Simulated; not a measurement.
**Calculated core-level photoemission for CdTe**

Cell: a Materials Project structure (computed, not necessarily an observed phase), taken as it stands, repeated to a supercell; a hole's nearest image is 7.6 Å away.

```cif
data_CdTe
_symmetry_space_group_name_H-M 'P6_3mc'
_symmetry_Int_Tables_number 186
_cell_length_a 4.6333
_cell_length_b 4.6333
_cell_length_c 7.6024
_cell_angle_alpha 90.000
_cell_angle_beta 90.000
_cell_angle_gamma 120.000
loop_
_atom_site_label
_atom_site_type_symbol
_atom_site_symmetry_multiplicity
_atom_site_Wyckoff_symbol
_atom_site_fract_x
_atom_site_fract_y
_atom_site_fract_z
Cd1 Cd 2 b 0.3333 0.6667 0.9996
Te7 Te 2 b 0.3333 0.6667 0.6254
```

One atom of each set is listed; the run and its k-mesh use a cell of 12 atoms with edges of 8.03, 8.03, 7.60 Å.

Computed with an electronic-structure code: DFT, PBE, plane waves and PAW, scalar-relativistic, 420 eV cutoff, Γ-centred 3×3×3 k-points, fixed occupations.

Each value is a total-energy difference between the cell with one core hole and the ground state (ΔSCF), counted from the top of the valence band. The cell with the hole is spin-polarised, as the shell with the hole is left with one unpaired spin. The periodic images are corrected with the calculated ε∞ = 8.23, 8.23, 8.36.

Task: What binding energies does the calculation give for Cd 3d, Te 3d?

Result: 

| line | atom | first shell | E_B (eV) | j = l + ½ / j = l − ½ (eV) |
| --- | --- | --- | --- | --- |
| Cd 3d | 1 | 4 Te at 2.84–2.85 Å | 404.2 | 401.5 / 408.2 |
| Te 3d | 7 | 4 Cd at 2.84–2.85 Å | 571.9 | 567.7 / 578.1 |

For p, d and f shells E_B is the weighted mean of the two lines, whose splitting comes from the free atom's Dirac orbitals.

The program doubts some values: the cell is too small to check the potential alignment. Absolute PBE values can be off by an eV or more, and the 3d and 4f lines of heavy atoms by several eV. Multiplets, satellites and widths aren't calculated.

Hardware: 1 thread of Arm Neoverse V2 (aarch64; 8 cores open to the job, memory cap 3.0 GiB, no GPU), a shared host with a load of 0.2 a core. Wall time 3.5 min, CPU time 3.5 min, peak memory 1.2 GiB.
